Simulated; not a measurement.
# CuO (Tenorite) (C2/c): further runs

One crystal, CuO (Tenorite), is run at these levels: rPW86-PBE+rVV10; tasks: single point, equation of state.

Everything below comes from runs of the program. Logs are shortened: lines on timing, memory, paths and dates and some standing lists are left out, and cuts for length are marked.

### 1 The crystal as given

Symmetry: C2/c, No. 15, monoclinic system. The conventional cell has a = 4.684 Å, b = 3.423 Å, c = 5.129 Å, α = 90.00°, β = 99.54°, γ = 90.00°. Cu (site symmetry -1) has 4 O at 1.95 to 1.96 Å as nearest neighbours. O (site symmetry 2) has 4 Cu at 1.95 to 1.96 Å as nearest neighbours.

### 2 Single point, rPW86-PBE+rVV10, 9.53 Å³/atom (volume scaled by 0.94)

The input, input.yaml:

```yaml
crystal:
  lattice:
    - [2.2940437287, -1.6763657078, 0.0]
    - [2.2940437287, 1.6763657078, 0.0]
    - [-0.8326750593, 0.0, 4.9546185987]
  atoms:
    - { symbol: Cu, position: [0.5, 0.0, 0.5] }
    - { symbol: Cu, position: [0.0, 0.5, 0.0] }
    - { symbol: O, position: [0.4184, 0.5816, 0.75] }
    - { symbol: O, position: [0.5816, 0.4184, 0.25] }
hamiltonian:
  xc: { exchange: rpw86, correlation: pbe }
  pseudopotentials: { kind: paw }
  dispersion: rvv10
kpoints:
  mp_grid: { grid: [10, 10, 5] }
scf:
  occupations: { method: fermi_dirac, width: 0.05 }
output:
  forces: true
  stress: true
  eigenvalues: true
```

Potentials or basis: built-in PAW.

The run is started by

```console
$ dft run input.yaml --threads 2 --pin off --max-ram 5120MiB --backend cpu --events-out ev --progress --plain --runs-dir out
```

Log:

```text
Warning: RAYON_NUM_THREADS=2 ignored (pool sized by the plan → 2); use --threads N
Engine: dft, aarch64-unknown-linux-gnu
Pseudopotentials: kind: paw
Pseudopotential: Cu, paw, valence charge 19, recommended cutoff 420 eV (normal), Cu.paw
Pseudopotential: O, paw, valence charge 6, recommended cutoff 420 eV (normal), O.paw
Functional definition: unnamed
  exchange = rpw86_x
  correlation = pbe_c + rvv10(6.3, 0.0093)
Crystal: 4 atoms, lattice volume = 38.108 Å³
Basis set: ecut = 420 eV, 759 PW (Γ), exchange–correlation on 48×48×80 points (8 copies of the dense FFT grid, shifted against one another)
Bands: 30, of which v1, the nominal top of the filled ones, is band 25 counted from 1 (24 counted from 0)
Symmetry: 4 space group operations
Space group: C2/c (ITA 15), of the structure as read, at distance tolerance 3.4e-5 Å
k-points: 141 of 500
Non-local potential: Cu, projectors of the file, l = 0: 3, l = 1: 2, l = 2: 3, l = 3: 1
Non-local potential: O, projectors of the file, l = 0: 2, l = 1: 2, l = 2: 1
PAW form: soft (Blöchl's): semilocal exchange-correlation on the pseudo side does not see the compensation charge
rVV10 density: all electrons in the spheres
PAW frozen core: Cu, regenerated for the run's functional, and the local potential with it (the file was generated under x = pbe(κ = 0.804, μ = 0.2195149727645171), c = pbe(β = 0.06672455060314922))
PAW frozen core: O, regenerated for the run's functional, and the local potential with it (the file was generated under x = pbe(κ = 0.804, μ = 0.2195149727645171), c = pbe(β = 0.06672455060314922))
PAW one-centre angular grid: Cu, 590 points (default); XC on 64 Gauss nodes
PAW one-centre angular grid: O, 110 points (default); XC on 64 Gauss nodes
Initial density: superposition of atomic densities (neutral atoms: chi_scale 0, normalization atom), corrected by the library's trained network
Initial wavefunctions: pseudopotential atomic-orbital guess
Functional: x = rpw86, c = pbe(β = 0.06672455060314922) + rvv10(b = 6.3, C = 0.0093)
SCF iter   1: F=—  HF=-14443.873259 eV  |F-HF|=—  |Δ(HF+E_count)|=         —  Δρ=2.47e-2  dr2=1.49e-1  ethr=1.77e-3  ⟨swp⟩=5.8  Hψ=14665  notcnv=0
preconditioner: auto → Kerker (q_TF=auto, 2.855 Å⁻¹)  [metal: Δε(μ)=0.014 eV  Ē_g=11.643 eV  σ=0.050 eV  W_gap=0.07  n_scr=18 (ndim 8)  ℏωp=35.1 eV  f_vac=0.000  D(μ)=2.33/eV (n_scr^D=26)]
SCF iter   2: F=—  HF=-14443.846097 eV  |F-HF|=—  |Δ(HF+E_count)|=   2.72e-2  Δρ=7.55e-3  dr2=1.51e-2  ethr=2.97e-4  ⟨swp⟩=2.8  Hψ=7665  notcnv=0
SCF iter   3: F=—  HF=-14443.842921 eV  |F-HF|=—  |Δ(HF+E_count)|=   3.18e-3  Δρ=3.06e-3  dr2=2.77e-3  ethr=3.01e-5  ⟨swp⟩=2.1  Hψ=6767  notcnv=0
SCF iter   4: F=—  HF=-14443.842470 eV  |F-HF|=—  |Δ(HF+E_count)|=   4.52e-4  Δρ=6.60e-4  dr2=9.59e-5  ethr=5.54e-6  ⟨swp⟩=2.4  Hψ=6316  notcnv=0
SCF iter   5: F=—  HF=-14443.842483 eV  |F-HF|=—  |Δ(HF+E_count)|=   1.33e-5  Δρ=1.35e-4  dr2=4.45e-6  ethr=1.92e-7  ⟨swp⟩=2.0  Hψ=6343  notcnv=0
SCF iter   6: F=—  HF=-14443.842483 eV  |F-HF|=—  |Δ(HF+E_count)|=   4.87e-7  Δρ=3.40e-5  dr2=3.83e-7  ethr=8.90e-9  ⟨swp⟩=2.5  Hψ=7283  notcnv=0
SCF iter   7: F=-14443.842483 eV  HF=-14443.842483 eV  |F-HF|=1.87e-8  |Δ(HF+E_count)|=   1.47e-7  Δρ=1.29e-5  dr2=5.68e-8  ethr=2.00e-10  ⟨swp⟩=4.2  Hψ=15848  notcnv=0
SCF 1 converged in 7 iterations: F = -14443.842483 eV  dr2 = 5.68e-8
SCF converged after 7 iterations
Free energy (F): -14443.842483 eV
Harris-Foulkes:  -14443.842483 eV  (|F-HF|=1.87e-8)
Internal energy: -14443.824134 eV  (E = F + TS)
E sigma→0 (E₀):  -14443.833308 eV
Entropy (-TS):   -0.018349 eV (-4.587 meV/atom)
Fermi energy:    13.588690 eV
--- Per-component energies (eV) ---
  E_band       = -805.757787
  E_kinetic    = 948.849354
  E_local      = -9416.119722  (includes V_loc(G=0)·N_el)
  E_nonlocal   = 865.219586
  E_hartree    = 4092.100019
  E_xc         = -322.837754
  E_vxc        = -416.981209  (∫ρ·V_xc dr)
  E_paw        = -3705.369680  (= ΣΔE_a)
  E_vpaw       = -970.927572  (= ΣTr[D̂ρ^β])
  E_aug_tail   = 0.004255  (compensation charges beyond the density's cutoff)
  E_ewald      = -6905.291809
  E_core_change = -0.378382  (= ΣΔE_core)
  E_smearing   = -0.018349  (= −TS)
  E_closure    = -0.000000  (closes the sum)
  Σ components = -14443.842483   (vs F -14443.842483, Δ=0.00e0)
--- Forces (eV/Å), atoms counted from 1 ---
  atom   1  Cu    -0.00000000     0.00000000     0.00000000
  atom   2  Cu    -0.00000000     0.00000000     0.00000000
  atom   3  O      0.00000000     0.00271526     0.00000000
  atom   4  O      0.00000000    -0.00271526     0.00000000
  max |Σ_I F_I| component: 4.34e-19 eV/Å
--- Stress (GPa, compression-positive) ---
       22.470198       0.000000      -3.368361
        0.000000      19.682752       0.000000
       -3.368355       0.000000      24.280141
  P = ⅓ Tr σ = 22.1444 GPa (221.444 kbar)
--- Band table (eV; the first three rows and the last of 141) ---
  k-point 0: bands = ["-99.5702", "-99.5693", "-56.9329", "-56.9326", "-56.8958", "-56.8842", "-56.4862", "-56.4855", "-6.9816", "-5.4654", "4.7522", "7.5143", "7.9220", "9.9045", "10.1215", "10.1488", "10.1701", "10.2885", "10.6004", "10.6905", "10.9466", "11.1372", "11.2055", "11.7377", "13.7896", "14.5847", "15.4860", "19.6595", "21.9889", "27.0696"]
  k-point 1: bands = ["-99.5700", "-99.5693", "-56.9328", "-56.9326", "-56.8947", "-56.8853", "-56.4861", "-56.4856", "-6.8612", "-5.6431", "5.1652", "7.6038", "7.9606", "9.2921", "9.5527", "9.6082", "10.3073", "10.5083", "10.7960", "10.8302", "11.0533", "11.2677", "11.4736", "11.6239", "13.7469", "14.4151", "16.0154", "19.1675", "22.7813", "27.1163"]
  k-point 2: bands = ["-99.5698", "-99.5695", "-56.9327", "-56.9326", "-56.8919", "-56.8883", "-56.4860", "-56.4858", "-6.5270", "-6.0667", "6.2689", "7.7432", "7.8296", "8.0299", "9.1337", "9.1942", "10.4717", "10.5779", "10.8861", "10.9803", "11.0215", "11.2634", "11.7584", "11.8847", "13.7130", "14.0108", "17.1183", "18.2300", "24.4802", "26.4274"]
  k-point 140: bands = ["-99.5679", "-99.5677", "-56.9502", "-56.9485", "-56.8905", "-56.8881", "-56.4974", "-56.4962", "-5.3887", "-5.2788", "6.1429", "6.7041", "7.3929", "7.5144", "7.9242", "8.3177", "10.4193", "10.7466", "11.0961", "11.1183", "11.6543", "11.6764", "12.0949", "12.2168", "12.8781", "13.5677", "18.0582", "19.2895", "22.4236", "23.2123"]
```

It took 3.6 s on 2 threads of Arm Neoverse V2, shared host; peak memory 0.42 GiB.

What came out:

```yaml
Free_energy: -14443.8425 eV
Pressure: 22.1 GPa
Band_gap_on_the_k_mesh: none (metal or under the smearing width)
```

Caveat: the pressure holds a Pulay correction of +0.8 GPa for the finite cutoff; the run has no spin polarisation; semilocal functionals often make such compounds metallic where correlation or magnetic order opens a gap, which also shifts bond lengths; pairwise dispersion overbinds metals, which lowers pressure and volume; the PAW data sets come from PBE, with cores solved anew for the run's functional, which leaves a small shift of forces and pressure.

### 3 Single point, rPW86-PBE+rVV10, 9.73 Å³/atom (volume scaled by 0.96)

input.yaml: that of step 2 with these lines changed.

```diff
@@ -2,5 +2,5 @@
   lattice:
-    - [2.2940437287, -1.6763657078, 0.0]
-    - [2.2940437287, 1.6763657078, 0.0]
-    - [-0.8326750593, 0.0, 4.9546185987]
+    - [2.3101994985, -1.6881714891, 0.0]
+    - [2.3101994985, 1.6881714891, 0.0]
+    - [-0.8385391614, 0.0, 4.9895114286]
   atoms:
```

Potentials or basis: built-in PAW.

The run is started by

```console
$ dft run input.yaml --threads 2 --pin off --max-ram 5120MiB --backend cpu --events-out ev --progress --plain --runs-dir out
```

Run time: 3.6 s. Hardware: 2 threads of Arm Neoverse V2, shared host; peak memory 0.43 GiB.

The run converged. Its results:

```
Free energy            : -14443.9411 eV
Pressure               : 16.9 GPa
Largest force          : 0.076 eV/Å
Band gap on the k mesh : none (metal or under the smearing width)
```

Caveat: the pressure holds a Pulay correction of +0.8 GPa for the finite cutoff; the run has no spin polarisation; semilocal functionals often make such compounds metallic where correlation or magnetic order opens a gap, which also shifts bond lengths; pairwise dispersion overbinds metals, which lowers pressure and volume; the PAW data sets come from PBE, with cores solved anew for the run's functional, which leaves a small shift of forces and pressure.

### 4 Single point, rPW86-PBE+rVV10, 9.93 Å³/atom (volume scaled by 0.98)

input.yaml: that of step 3 with these lines changed.

```diff
@@ -2,5 +2,5 @@
   lattice:
-    - [2.3101994985, -1.6881714891, 0.0]
-    - [2.3101994985, 1.6881714891, 0.0]
-    - [-0.8385391614, 0.0, 4.9895114286]
+    - [2.3261324123, -1.699814419, 0.0]
+    - [2.3261324123, 1.699814419, 0.0]
+    - [-0.8443223728, 0.0, 5.0239229397]
   atoms:
```

The run is started by

```console
$ dft run input.yaml --threads 2 --pin off --max-ram 5120MiB --backend cpu --events-out ev --progress --plain --runs-dir out
```

It took 3.6 s on 2 threads of Arm Neoverse V2, shared host; peak memory 0.43 GiB.

It converged, with:

```yaml
Free_energy: -14444.0145 eV
Pressure: 12.2 GPa
Largest_force: 0.148 eV/Å
Band_gap_on_the_k_mesh: none (metal or under the smearing width)
```

Caveat: the pressure holds a Pulay correction of +0.8 GPa for the finite cutoff; the run has no spin polarisation; semilocal functionals often make such compounds metallic where correlation or magnetic order opens a gap, which also shifts bond lengths; pairwise dispersion overbinds metals, which lowers pressure and volume; the PAW data sets come from PBE, with cores solved anew for the run's functional, which leaves a small shift of forces and pressure.

### 5 Single point, rPW86-PBE+rVV10, 10.13 Å³/atom

input.yaml: that of step 4 with these lines changed.

```diff
@@ -2,5 +2,5 @@
   lattice:
-    - [2.3261324123, -1.699814419, 0.0]
-    - [2.3261324123, 1.699814419, 0.0]
-    - [-0.8443223728, 0.0, 5.0239229397]
+    - [2.34185, -1.7113, 0.0]
+    - [2.34185, 1.7113, 0.0]
+    - [-0.8500274268, 0.0, 5.0578693947]
   atoms:
```

The run is started by

```console
$ dft run input.yaml --threads 2 --pin off --max-ram 5120MiB --backend cpu --events-out ev --progress --plain --runs-dir out
```

Wall time 3.7 s (2 threads of Arm Neoverse V2, shared host); peak memory 0.43 GiB.

The run converged. Its results:

```
Free energy            : -14444.0654 eV
Pressure               : 8.0 GPa
Largest force          : 0.214 eV/Å
Band gap on the k mesh : none (metal or under the smearing width)
```

Caveat: the pressure holds a Pulay correction of +0.8 GPa for the finite cutoff; the run has no spin polarisation; semilocal functionals often make such compounds metallic where correlation or magnetic order opens a gap, which also shifts bond lengths; pairwise dispersion overbinds metals, which lowers pressure and volume; the PAW data sets come from PBE, with cores solved anew for the run's functional, which leaves a small shift of forces and pressure.

### 6 Single point, rPW86-PBE+rVV10, 10.34 Å³/atom (volume scaled by 1.02)

input.yaml: that of step 5 with these lines changed.

```diff
@@ -2,5 +2,5 @@
   lattice:
-    - [2.34185, -1.7113, 0.0]
-    - [2.34185, 1.7113, 0.0]
-    - [-0.8500274268, 0.0, 5.0578693947]
+    - [2.3573593924, -1.7226334429, 0.0]
+    - [2.3573593924, 1.7226334429, 0.0]
+    - [-0.8556569116, 0.0, 5.0913661947]
   atoms:
```

Potentials or basis: built-in PAW.

The run is started by

```console
$ dft run input.yaml --threads 2 --pin off --max-ram 5120MiB --backend cpu --events-out ev --progress --plain --runs-dir out
```

It took 3.7 s on 2 threads of Arm Neoverse V2, shared host; peak memory 0.43 GiB.

It converged, with:

```
Free energy            : -14444.0962 eV
Pressure               : 4.2 GPa
Largest force          : 0.275 eV/Å
Band gap on the k mesh : none (metal or under the smearing width)
```

Caveat: the pressure holds a Pulay correction of +0.8 GPa for the finite cutoff; the run has no spin polarisation; semilocal functionals often make such compounds metallic where correlation or magnetic order opens a gap, which also shifts bond lengths; pairwise dispersion overbinds metals, which lowers pressure and volume; the PAW data sets come from PBE, with cores solved anew for the run's functional, which leaves a small shift of forces and pressure.

### 7 Single point, rPW86-PBE+rVV10, 10.54 Å³/atom (volume scaled by 1.04)

input.yaml: that of step 6 with these lines changed.

```diff
@@ -2,5 +2,5 @@
   lattice:
-    - [2.3573593924, -1.7226334429, 0.0]
-    - [2.3573593924, 1.7226334429, 0.0]
-    - [-0.8556569116, 0.0, 5.0913661947]
+    - [2.3726673498, -1.7338196878, 0.0]
+    - [2.3726673498, 1.7338196878, 0.0]
+    - [-0.861213281, 0.0, 5.1244279405]
   atoms:
@@ -22 +22,5 @@
   eigenvalues: true
+  write_density: true
+  write_potential: true
+  elf: true
+  volumetric_format: npy
```

The run is started by

```console
$ dft run input.yaml --threads 2 --pin off --max-ram 5120MiB --backend cpu --events-out ev --progress --plain --runs-dir out
```

Run time: 5.1 s. Hardware: 2 threads of Arm Neoverse V2, shared host; peak memory 0.44 GiB.

It converged, with:

* Free energy: -14444.1088 eV
* Pressure: 0.8 GPa
* Largest force: 0.330 eV/Å
* Band gap on the k mesh: none (metal or under the smearing width)

Caveat: the pressure holds a Pulay correction of +0.8 GPa for the finite cutoff; the run has no spin polarisation; semilocal functionals often make such compounds metallic where correlation or magnetic order opens a gap, which also shifts bond lengths; pairwise dispersion overbinds metals, which lowers pressure and volume; the PAW data sets come from PBE, with cores solved anew for the run's functional, which leaves a small shift of forces and pressure.

### 8 Single point, rPW86-PBE+rVV10, 10.74 Å³/atom (volume scaled by 1.06)

input.yaml: that of step 7 with these lines changed.

```diff
@@ -2,5 +2,5 @@
   lattice:
-    - [2.3726673498, -1.7338196878, 0.0]
-    - [2.3726673498, 1.7338196878, 0.0]
-    - [-0.861213281, 0.0, 5.1244279405]
+    - [2.3877802882, -1.744863423, 0.0]
+    - [2.3877802882, 1.744863423, 0.0]
+    - [-0.8666988638, 0.0, 5.157068489]
   atoms:
@@ -22,5 +22 @@
   eigenvalues: true
-  write_density: true
-  write_potential: true
-  elf: true
-  volumetric_format: npy
```

The run is started by

```console
$ dft run input.yaml --threads 2 --pin off --max-ram 5120MiB --backend cpu --events-out ev --progress --plain --runs-dir out
```

Run time: 4.5 s. Hardware: 2 threads of Arm Neoverse V2, shared host; peak memory 0.44 GiB.

The run converged. Its results:

```
Free energy            : -14444.1051 eV
Pressure               : -2.2 GPa
Largest force          : 0.381 eV/Å
Band gap on the k mesh : none (metal or under the smearing width)
```

Caveat: the pressure holds a Pulay correction of +0.7 GPa for the finite cutoff; the run has no spin polarisation; semilocal functionals often make such compounds metallic where correlation or magnetic order opens a gap, which also shifts bond lengths; pairwise dispersion overbinds metals, which lowers pressure and volume; the PAW data sets come from PBE, with cores solved anew for the run's functional, which leaves a small shift of forces and pressure.

### 9 Equation of state, rPW86-PBE+rVV10

Potentials or basis: built-in PAW.

This step only gathers the single runs of the series.

Results:

| Property | Result |
| --- | --- |
| Equilibrium volume | 10.59 Å³/atom |
| Bulk modulus at fixed shape and positions | 163 GPa |
| Pressure derivative of the bulk modulus | 4.7 |

Energy against volume, from the lowest point:
| volume (Å³/atom) | energy (meV/atom) |
| --- | --- |
| 9.527 | 66.57 |
| 9.730 | 41.91 |
| 9.932 | 23.56 |
| 10.135 | 10.83 |
| 10.338 | 3.15 |
| 10.540 | 0.00 |
| 10.743 | 0.91 |

Caveat: the potentials were made for another functional, which shifts forces and pressure; the cell was scaled at fixed shape and fractional positions, which overstates the stiffness of a crystal with free parameters, most of all of layers and chains; the run has no spin polarisation.
